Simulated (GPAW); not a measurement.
# NbCo3 (Pm-3m) in GPAW: equation of state with r2SCAN

Aim: the equation of state of NbCo3 with r2SCAN.

Program: GPAW 26.7.0. These are calculated values, not measurements. Logs are shortened: lines on timing, memory, paths and dates and some standing lists are left out, and cuts for length are marked. The log counts tension as positive stress, the text compression.

## (1) The crystal as given

Symmetry: Pm-3m, No. 221, cubic system. Conventional cell: a = 3.614 Å, b = 3.614 Å, c = 3.614 Å, α = 90.00°, β = 90.00°, γ = 90.00°. Nb (site symmetry m-3m) is surrounded by 12 Co at 2.56 Å. Co (site symmetry 4/mmm) has 4 Nb at 2.56 Å and 8 Co at 2.56 Å as nearest neighbours.

The cell comes from a database or a generator and needn't be the stable form of this composition.

## (2) Equation of state, r2SCAN, collinear spin, ferromagnetic start

run.py reads:

```python
from ase import Atoms
from ase.eos import EquationOfState
from ase.io import Trajectory
from ase.units import GPa
from gpaw import GPAW, PW

atoms = Atoms(['Nb', 'Co', 'Co', 'Co'],
              cell=[[3.6144778767, 0.0, 0.0],
                    [0.0, 3.6144778767, 0.0],
                    [0.0, 0.0, 3.6144778767]],
              scaled_positions=[[0.0, 0.0, 0.0],
                                [0.0, 0.5, 0.5],
                                [0.5, 0.0, 0.5],
                                [0.5, 0.5, 0.0]],
              pbc=True)
atoms.set_initial_magnetic_moments([0.0, 2.0, 2.0, 2.0])

traj = Trajectory('eos.traj', 'w')
volumes, energies = [], []
for x in [0.94, 0.96, 0.98, 1.0, 1.02, 1.04, 1.06]:
    a = atoms.copy()
    a.set_cell(atoms.cell * x**(1 / 3), scale_atoms=True)
    calc = GPAW(mode=PW(600),
                xc='MGGA_X_R2SCAN+MGGA_C_R2SCAN',
                kpts={'size': (6, 6, 6), 'gamma': True},
                occupations={'name': 'fermi-dirac', 'width': 0.05},
                nbands=39,
                convergence={'density': 1e-05, 'energy': 1e-05},
                maxiter=150,
                txt=f'eos-{x:.2f}.txt')
    a.calc = calc
    energies.append(a.get_potential_energy(force_consistent=True))
    volumes.append(a.get_volume())
    p = -a.get_stress()[:3].mean() / GPa
    calc.write(f'eos-{x:.2f}.gpw')
    traj.write(a)
    print(f'{x:.2f} {volumes[-1]:10.4f} A^3 {energies[-1]:14.6f} eV {p:9.3f} GPa', flush=True)

v0, e0, B = EquationOfState(volumes, energies, eos='birchmurnaghan').fit()
print(f'V0 = {v0:.4f} A^3, E0 = {e0:.6f} eV, B0 = {B / GPa:.2f} GPa')
```

Potentials or basis: GPAW PAW data sets (gpaw-data 1.2.1), pw.

Command:

```bash
OMP_NUM_THREADS=1 python run.py
```

What it wrote:

```text
__  _  _
 | _ |_)|_||  |
 |__||  | ||/\| - 26.7.0

Input parameters:
  mode=PW(ecut=600.0),
  convergence={'density': 1e-05, 'energy': 1e-05},
  kpts=MonkhorstPack(size=(6, 6, 6), gamma=True),
  maxiter=150,
  nbands=39,
  occupations=Occupations(name='fermi-dirac', width=0.05),
  xc=XC(name='MGGA_X_R2SCAN+MGGA_C_R2SCAN')

Diagonalizing LCAO Hamiltonian
Converting LCAO to pw mode
   .--------.
  /|        |
 * |        |
 |Co        |
 | .-Co-----.
 |/    Co  /
 Nb-------*

Atoms  # Å, Bohr magnetons
|   | symbol |        x |        y |        z |    initial magnetic moments |
|---|--------|----------|----------|----------|-----------------------------|
| 0 |     Nb | 0.000000 | 0.000000 | 0.000000 | ( 0.0000,  0.0000,  0.0000) |
| 1 |     Co | 0.000000 | 1.770346 | 1.770346 | ( 0.0000,  0.0000,  2.0000) |
| 2 |     Co | 1.770346 | 0.000000 | 1.770346 | ( 0.0000,  0.0000,  2.0000) |
| 3 |     Co | 1.770346 | 1.770346 | 0.000000 | ( 0.0000,  0.0000,  2.0000) |

Unit cell  # Å
| periodic |        x |        y |        z |  lengths |    angles |
|----------|----------|----------|----------|----------|-----------|
|      yes | 3.540692 | 0.000000 | 0.000000 | 3.540692 | 90.000000 |
|      yes | 0.000000 | 3.540692 | 0.000000 | 3.540692 | 90.000000 |
|      yes | 0.000000 | 0.000000 | 3.540692 | 3.540692 | 90.000000 |

Number of symmetries: 48
Symmetry operations  # r_c * U_cc + t_c -> r_c
|    | kind |            matrix            |
|----|------|------------------------------|
|  0 |  E   |  1, 0, 0,  0, 1, 0,  0, 0, 1 |
|  1 |  σ   |  1, 0, 0,  0, 1, 0,  0, 0,-1 |
|  2 |  σ   |  1, 0, 0,  0, 0, 1,  0, 1, 0 |
|  3 |  C4  |  1, 0, 0,  0, 0, 1,  0,-1, 0 |
|  4 |  C4  |  1, 0, 0,  0, 0,-1,  0, 1, 0 |
|  5 |  σ   |  1, 0, 0,  0, 0,-1,  0,-1, 0 |
|  6 |  σ   |  1, 0, 0,  0,-1, 0,  0, 0, 1 |
|  7 |  C2  |  1, 0, 0,  0,-1, 0,  0, 0,-1 |
|  8 |  σ   |  0, 1, 0,  1, 0, 0,  0, 0, 1 |
|  9 |  C2  |  0, 1, 0,  1, 0, 0,  0, 0,-1 |
| 10 |  C3  |  0, 1, 0,  0, 0, 1,  1, 0, 0 |
| 11 |  S6  |  0, 1, 0,  0, 0, 1, -1, 0, 0 |
| 12 |  S6  |  0, 1, 0,  0, 0,-1,  1, 0, 0 |
| 13 |  C3  |  0, 1, 0,  0, 0,-1, -1, 0, 0 |
| 14 |  C4  |  0, 1, 0, -1, 0, 0,  0, 0, 1 |
| 15 |  S4  |  0, 1, 0, -1, 0, 0,  0, 0,-1 |
| 16 |  C3  |  0, 0, 1,  1, 0, 0,  0, 1, 0 |
| 17 |  S6  |  0, 0, 1,  1, 0, 0,  0,-1, 0 |
| 18 |  σ   |  0, 0, 1,  0, 1, 0,  1, 0, 0 |
| 19 |  C4  |  0, 0, 1,  0, 1, 0, -1, 0, 0 |
| 20 |  C2  |  0, 0, 1,  0,-1, 0,  1, 0, 0 |
| 21 |  S4  |  0, 0, 1,  0,-1, 0, -1, 0, 0 |
| 22 |  S6  |  0, 0, 1, -1, 0, 0,  0, 1, 0 |
| 23 |  C3  |  0, 0, 1, -1, 0, 0,  0,-1, 0 |
| 24 |  S6  |  0, 0,-1,  1, 0, 0,  0, 1, 0 |
| 25 |  C3  |  0, 0,-1,  1, 0, 0,  0,-1, 0 |
| 26 |  C4  |  0, 0,-1,  0, 1, 0,  1, 0, 0 |
| 27 |  σ   |  0, 0,-1,  0, 1, 0, -1, 0, 0 |
| 28 |  S4  |  0, 0,-1,  0,-1, 0,  1, 0, 0 |
| 29 |  C2  |  0, 0,-1,  0,-1, 0, -1, 0, 0 |
| 30 |  C3  |  0, 0,-1, -1, 0, 0,  0, 1, 0 |
| 31 |  S6  |  0, 0,-1, -1, 0, 0,  0,-1, 0 |
| 32 |  C4  |  0,-1, 0,  1, 0, 0,  0, 0, 1 |
| 33 |  S4  |  0,-1, 0,  1, 0, 0,  0, 0,-1 |
| 34 |  S6  |  0,-1, 0,  0, 0, 1,  1, 0, 0 |
| 35 |  C3  |  0,-1, 0,  0, 0, 1, -1, 0, 0 |
| 36 |  C3  |  0,-1, 0,  0, 0,-1,  1, 0, 0 |
| 37 |  S6  |  0,-1, 0,  0, 0,-1, -1, 0, 0 |
| 38 |  σ   |  0,-1, 0, -1, 0, 0,  0, 0, 1 |
| 39 |  C2  |  0,-1, 0, -1, 0, 0,  0, 0,-1 |
| 40 |  σ   | -1, 0, 0,  0, 1, 0,  0, 0, 1 |
| 41 |  C2  | -1, 0, 0,  0, 1, 0,  0, 0,-1 |
| 42 |  C2  | -1, 0, 0,  0, 0, 1,  0, 1, 0 |
| 43 |  S4  | -1, 0, 0,  0, 0, 1,  0,-1, 0 |
| 44 |  S4  | -1, 0, 0,  0, 0,-1,  0, 1, 0 |
| 45 |  C2  | -1, 0, 0,  0, 0,-1,  0,-1, 0 |
| 46 |  C2  | -1, 0, 0,  0,-1, 0,  0, 0, 1 |
| 47 |  i   | -1, 0, 0,  0,-1, 0,  0, 0,-1 |

BZ-sampling:
  Number of BZ points: 216
  Number of IBZ points: 20

  Monkhorst-Pack size: [6, 6, 6]
  Monkhorst-Pack shift: [0.08333333333333333, 0.08333333333333333, 0.08333333333333333]

K-points  # in reciprocal-cell coordinates
|     |                                coordinates |     weight |
|-----|--------------------------------------------|------------|
|   0 | (  0.00000000,   0.00000000,   0.00000000) | 0.00462963 |
|   1 | (  0.16666667,   0.00000000,   0.00000000) | 0.02777778 |
|   2 | (  0.16666667,   0.16666667,   0.00000000) | 0.05555556 |
|   3 | (  0.16666667,   0.16666667,   0.16666667) | 0.03703704 |
|   4 | (  0.33333333,   0.00000000,   0.00000000) | 0.02777778 |
|   5 | (  0.33333333,   0.16666667,   0.00000000) | 0.11111111 |
|   6 | (  0.33333333,   0.16666667,   0.16666667) | 0.11111111 |
|   7 | (  0.33333333,   0.33333333,   0.00000000) | 0.05555556 |
|   8 | (  0.33333333,   0.33333333,   0.16666667) | 0.11111111 |
|   9 | (  0.33333333,   0.33333333,   0.33333333) | 0.03703704 |
| ... |                                            |            |
|  19 | (  0.50000000,   0.50000000,   0.50000000) | 0.00462963 |

Plane wave coefficients: 1503
Cutoff: 600.0 eV

Spin-components: 2 (collinear spins)
Bands:           39
Projectors:      24
Spin-degeneracy: 1
Datatype:        complex128

Parallelization:
  kpt:    1
  domain: 1
  band:   1

Density:
  Valence electrons: 40.0
  Components: 2
  Grid points: [21 21 21]
  Charge: 0.0  # |e|

Potential:
  Grid points: [21 21 21]

species:
  Nb:
    name:    Niobium
    Z:       41.0
    valence: 13
    core:    28
    charge:  0.0  # [|e|]
    compensation charges:
      type: gauss
      rc: 0.40  # [Å]
      lmax: 2
    cutoffs:
      filter: 2.35  # [Å]
      core: 1.51  # [Å]
    projectors
    | kind |    occ | energy [eV] | rcut [Å] |
    |------|--------|-------------|----------|
    |   4s |  2.000 |     -58.361 |    1.323 |
    |   5s |  1.000 |      -3.980 |    1.323 |
    |   4p |  6.000 |     -34.526 |    1.323 |
    |   5p |  0.000 |      -1.111 |    1.323 |
    |   4d |  4.000 |      -3.041 |    1.244 |
    |    d |        |      24.171 |    1.244 |

    Using partial waves for Nb as LCAO basis

  Co:
    name:    Cobalt
    Z:       27.0
    valence: 9
    core:    18
    charge:  0.0  # [|e|]
    compensation charges:
      type: gauss
      rc: 0.32  # [Å]
      lmax: 2
    cutoffs:
      filter: 1.87  # [Å]
      core: 2.55  # [Å]
    projectors
    | kind |    occ | energy [eV] | rcut [Å] |
    |------|--------|-------------|----------|
    |   4s |  2.000 |      -5.469 |    1.005 |
    |   4p |  0.000 |      -1.277 |    1.058 |
    |   3d |  7.000 |      -8.205 |    1.005 |
    |    s |        |      21.742 |    1.005 |
    |    p |        |      25.934 |    1.058 |
    |    d |        |      19.007 |    1.005 |

    Using partial waves for Co as LCAO basis

Reference energy: -217614.277506  # eV

eigensolver:
  PPCG
  Converge bands: occupied
  niter=2

density mixing:
  MSR1-Mixer
  Pratt-step length: 0.05
  Maximum mixing coefficient: 0.75
  Old densities: 10
  SVD Regularization: 0.005
  Good broyden scale: 1.0
  Trust region scale: 1.0
  Backstep threshold: 4.0
  History deletion threshold: 6.0
  Fourier metric: weight=20.0, sigma=0.015

occupation numbers:
  Fermi-Dirac:
    width: 0.0500  # eV

poisson solver:
  ecut: 4800.0  # eV

xc functional:
  name: MGGA_X_R2SCAN+MGGA_C_R2SCAN with 2 nearest neighbor stencil

convergence criteria:
- Maximum integral of absolute [dens]ity change: 1e-05 electrons / valence electron
- Maximum [total energy] change in last 3 cyles: 1e-05 eV / valence electron
- Maximum integral of absolute [eigenst]ate change: 4e-08 eV^2 / valence electron
maximum number of iterations: 150

SCF iterations
|iter     | |      energy | eigst |  dens |  magmom |
|---------|-|-------------|-------|-------|---------|
|iter:   1| |  -65.229384 | +0.45 |       |  +6.0119|
|iter:   2| |  -62.991494 | -1.10 | -0.72 |  +5.8071|
|iter:   3| |  -62.215482 | -1.15 | -0.77 |  +3.9752|
|iter:   4| |  -62.745983 | -1.98 | -1.10 |  +3.1847|
|iter:   5| |  -62.587716 | -2.20 | -1.13 |  +2.3986|
|iter:   6| |  -62.650018 | -2.87 | -1.62 |  +1.6720|
|iter:   7| |  -62.657005 | -3.88 | -2.22 |  +1.6923|
|iter:   8| |  -62.659838 | -4.30 | -2.40 |  +1.6981|
|iter:   9| |  -62.660594 | -4.47 | -2.73 |  +1.7111|
|iter:  10| |  -62.660690 | -5.39 | -3.28 |  +1.7001|
|iter:  11| |  -62.660671c| -6.10 | -3.63 |  +1.6947|
|iter:  12| |  -62.660659c| -6.64 | -3.88 |  +1.6928|
|iter:  13| |  -62.660649c| -7.11 | -4.31 |  +1.6927|
|iter:  14| |  -62.660647c| -8.01c| -4.67 |  +1.6930|
|iter:  15| |  -62.660646c| -8.22c| -5.19c|  +1.6930|

Converged in 15 steps
Energy contributions relative to reference atoms: (reference = -217614.277506)

Energy contributions:
  Kinetic:          55.244552
  Coulomb:         -49.397499
  Zero:             -0.389375
  External:          0.000000
  Xc:              -68.104242
  Entropy:          -0.028163
  Spinorbit:         0.000000
  ----------------------------
  Free energy:     -62.674728
  Extrapolated:    -62.660646

dipole moment: (-22.533738, -22.533738, -22.533738)  # |e|*Ang

Total magnetic moment: (0.000000, 0.000000, 1.692956)

Local magnetic moments
|        x |        y |         z |
|----------|----------|-----------|
| 0.000000 | 0.000000 | -0.327664 |  # Nb   0
| 0.000000 | 0.000000 |  0.776470 |  # Co   1
| 0.000000 | 0.000000 |  0.776470 |  # Co   2
| 0.000000 | 0.000000 |  0.776470 |  # Co   3

Fermi level: 12.735
Eigenvalues  # (at kpt = [0.000, 0.000, 0.000])
| band index |      eig [eV] | occ [0-1] |      eig [eV] | occ [0-1] |
|------------|---------------|-----------|---------------|-----------|
|          0 |       -43.707 |     1.000 |       -43.981 |     1.000 |
|        ... |               |           |               |           |
|          9 |         8.007 |     1.000 |         8.432 |     1.000 |
|         10 |         8.150 |     1.000 |         8.565 |     1.000 |
|         11 |        10.564 |     1.000 |        11.459 |     1.000 |
|         12 |        10.564 |     1.000 |        11.459 |     1.000 |
|         13 |        10.564 |     1.000 |        11.459 |     1.000 |
|         14 |        11.938 |     1.000 |        12.850 |     0.091 |
[... 8 lines left out ...]
|         23 |        16.285 |     0.000 |        16.044 |     0.000 |
|         24 |        16.285 |     0.000 |        16.044 |     0.000 |
|        ... |               |           |               |           |
|         38 |        40.079 |     0.000 |        39.957 |     0.000 |

No gap
No difference between direct/indirect transitions

Stress tensor  # eV/Ang^3
|         x |         y |         z |
|-----------|-----------|-----------|
| -0.121615 |  0.000000 |  0.000000 |
|  0.000000 | -0.121615 |  0.000000 |
|  0.000000 |  0.000000 | -0.121615 |

# Writing to eos-0.94.gpw (mode='')
```

Wall time 19 min (1 thread of Arm Neoverse V2, shared host); peak memory 1.3 GiB.

Results:

```yaml
Equilibrium_volume: "11.94 Å³/atom (rough: see the caveat)"
Bulk_modulus: 240 GPa (rough)
```

Energy against volume, from the lowest point:
```tsv
volume (Å³/atom)	energy (meV/atom)
11.097	50.40
11.333	24.99
11.569	8.59
11.805	0.65
12.041	0.00
12.278	6.22
12.514	18.27
```

Caveat: the PAW data sets were made with another functional, which shifts forces and pressure a little.
